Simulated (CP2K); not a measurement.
Rh:

```xyz
1
Lattice="2.6840 0.0000 0.0000 1.3420 2.3244 0.0000 1.3420 0.7748 2.1914" Properties=species:S:1:pos:R:3 pbc="T T T"
Rh    0.0000    0.0000    0.0000
```

Base run:

```yaml
Program: CP2K 2026.2
Functional: vdW-DF2
Potentials_or_basis: POTENTIAL_UZH Rh GTH-PBE-q17; TZVP-MOLOPT-PBE-GTH basis
Density_cutoff: 9184 eV
k_mesh: 12 × 12 × 12
Occupations: fermi-dirac, width 0.05 eV
Spin: no spin polarisation
```

Its results: band gap on the k mesh none (metal or under the smearing width); pressure 33.1 GPa.

Task: After a change of settings the same cell gave: band gap on the k mesh none (metal or under the smearing width); pressure 9.7 GPa. Which change was it?
A. functional from vdW-DF2 to r2SCAN
B. functional from vdW-DF2 to PBEsol; density cutoff from 9184 eV to 6123 eV; cutoff of the grids from 675 Ry to 450 Ry
C. functional from vdW-DF2 to PBEsol
D. functional from vdW-DF2 to PBE

Result: D.

Caveats: the basis of atomic orbitals isn't converged, which shifts pressures, moduli and gaps; the pressure on the cell as given is tens of GPa (some runs); the potentials were made for another functional, which shifts forces and pressure (some runs).

Not every run made on this cell is shown here.

Timing: 6 timed runs behind this took 1.8 to 4.4 min of wall time each (median 2 min), on one thread of Arm Neoverse V2. Of these: PBEsol band structure (2 runs), 1.8 to 2 min each; PBE band structure, 2 min; vdW-DF2 band structure, 2.2 min; r2SCAN band structure, 4.4 min. This isn't a like-for-like benchmark. The hosts were shared with other jobs, which can slow a run.
